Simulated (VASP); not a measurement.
# IrPt under changes of volume

One of the cells (15.413 Å³/atom); the others are scaled copies at fixed shape and fractional positions:

```
Pt Ir
1.0
     1.40165    0.80924    4.52950
    -1.40165    0.80924    4.52950
     0.00000   -1.61848    4.52950
Pt Ir
1 1
Direct
  0.50000 0.50000 0.50000
  0.00000 0.00000 0.00000
```

The cell comes from a database or a generator and needn't be the stable form of this composition.

| Item | Value |
| --- | --- |
| Program | VASP 6.6.1 |
| Functional | PBEsol |
| Potentials or basis | VASP PAW PBE potentials, release 64 (Pt, Ir) |
| Cutoff | 520 eV |
| k mesh | 11 × 11 × 11 |
| Occupations | fermi-dirac, width 0.05 eV |
| Spin | no spin polarisation |

```tsv
volume (Å³/atom)	energy over the lowest point (meV/atom)	pressure (GPa)
14.204	8.56	8.4
14.506	0.00	0.8
14.809	4.89	-5.9
15.413	48.64	-16.9
15.715	84.76	-21.3
16.017	?	?
```

**Question.** What does the run at 16.017 Å³/atom give?

**Answer.** Energy over the lowest point 128.80 meV/atom; pressure -25.3 GPa.

Worked out: A Birch-Murnaghan fit of order 3 (a polynomial in V^(-2/3)) to the other rows has its minimum at 14.54 Å³/atom with B0 = V·E''(V) = 337 GPa and B' = 5.2 at fixed shape and positions, which overstates the stiffness. It gives 128.84 meV/atom at 16.017 Å³/atom, against the run's 128.80, and -dE/dV = -25.3 GPa, against -25.3.

Energies are extrapolated to zero smearing.

Caveats: the PAW data sets were made with another functional, which shifts forces and pressure a little.

Timing: 6 timed runs behind this (PBEsol equation of state; inputs of 2 atoms) took 46 to 50 s of wall time each (median 48 s), on one MPI rank of Intel Xeon 6975P-C (Granite Rapids). Launch command: `mpirun -np 1 vasp_std > vasp.out`. The hosts were shared with other jobs.
